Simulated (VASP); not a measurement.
TiOs under changes of volume

One of the cells (14.901 Å³/atom); the others are scaled copies at fixed shape and fractional positions:

```
Os Ti
1.0
     3.10040    0.00000    0.00000
     0.00000    3.10040    0.00000
     0.00000    0.00000    3.10040
Os Ti
1 1
Direct
  0.00000 0.00000 0.00000
  0.50000 0.50000 0.50000
```

| Property | Result |
| --- | --- |
| Program | VASP 6.6.1 |
| Functional | PBE |
| Potentials or basis | VASP PAW PBE potentials, release 64 (Os, Ti_sv) |
| Cutoff | 520 eV |
| k mesh | 9 × 9 × 9 |
| Occupations | fermi-dirac, width 0.05 eV |
| Spin | no spin polarisation |

```tsv
volume (Å³/atom)	energy over the lowest point (meV/atom)	pressure (GPa)
13.733	?	?
14.025	35.24	15.1
14.317	13.29	9.0
14.901	0.00	-1.5
15.193	6.64	-6.0
15.486	21.00	-10.0
```

Q: What does the run at 13.733 Å³/atom give?

A: Energy over the lowest point 69.01 meV/atom; pressure 22.0 GPa.

Worked out: A Birch-Murnaghan fit of order 3 (a polynomial in V^(-2/3)) to the other rows has its minimum at 14.82 Å³/atom with B0 = V·E''(V) = 245 GPa and B' = 4.4. It gives 68.96 meV/atom at 13.733 Å³/atom, against the run's 69.01, and -dE/dV = 22.0 GPa, against 22.0.

Energies are extrapolated to zero smearing.

Cost: 6 timed runs behind this (PBE equation of state; inputs of 2 atoms) needed 10 to 18 s of wall time each (median 12 s), on one MPI rank of Intel Xeon Platinum 8488C (Sapphire Rapids). Launch command: `mpirun -np 1 vasp_std > vasp.out`. The hosts were shared with other jobs, which can slow a run.
